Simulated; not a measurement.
Runs of the program on SbAs. Symmetry: R3m, No. 160, trigonal system. Conventional cell: a = 4.065 Å, b = 4.065 Å, c = 11.150 Å, α = 90.00°, β = 90.00°, γ = 120.00°. Around Sb (site symmetry 3m) lie 3 As at 2.73 Å. As (site symmetry 3m) is surrounded by 3 Sb at 2.73 Å. The cell is a database's computed one.

```csv
task,level,potentials or basis,spin,cell,k mesh,cutoff (eV),basis error allowed,pressure (GPa),largest force (eV/Å)
band structure,PBEsol,"all-electron LAPW, scalar-relativistic",off,as given,6 × 6 × 6,251,0.001 eV/atom,-1.8,0.05
band structure,BLYP,"all-electron LAPW, scalar-relativistic",off,as given,8 × 8 × 8,251,0.001 eV/atom,(a),0.16
band structure,PBEsol,"all-electron LAPW, scalar-relativistic",off,as given,8 × 8 × 8,251,0.001 eV/atom,-1.7,0.10
band structure,PBEsol,"all-electron LAPW, inner shells corrected to Dirac's equation",off,as given,8 × 8 × 8,251,0.001 eV/atom,-1.7,0.10
band structure,PBEsol,"all-electron LAPW, non-relativistic",off,as given,8 × 8 × 8,251,0.001 eV/atom,-1.5,0.18
relaxation of cell and atoms,revPBE+D4,"all-electron LAPW, scalar-relativistic",off,relaxed,8 × 8 × 8,-,0.001 eV/atom,0.0,0.01
band structure,PBEsol,all-electron PAW datasets made for the crystal,off,as given,8 × 8 × 8,160,-,-1.7,0.10
band structure,PBEsol,"all-electron LAPW, relativistic spinors","SOC, no magnetisation",as given,6 × 6 × 6,251,0.001 eV/atom,-1.8,0.05
```

Alike in all rows: smearing fermi-dirac 0.05 eV.

**Question.** Estimate the missing entries.

**Answer.** (a) 5.5.

Caveats: the k mesh is thin for a metal, which can move the energy by tens of meV per atom (some runs); relativity is left out, which matters for the heavier elements (some runs).

The runs don't all hold the same shells in valence.

Runs at the PBE level aren't shown here.

Wall times with 2 atoms in the input: BLYP band structure, 37 s; PBEsol band structure (5 runs), 37 s to 1.7 min each; revPBE+D4 cell relaxation, 3.2 min; PBEsol band structure with spin-orbit coupling, 4.9 min. They ran on one thread of various AMD EPYC and Arm Neoverse processors. Launch command: `dft run input.yaml --threads 1 --pin off --max-ram 3072MiB --backend cpu --events-out ev --progress --plain --runs-dir out`. Each time covers all that its run computed. The hosts were shared with other jobs. The program was a development build.
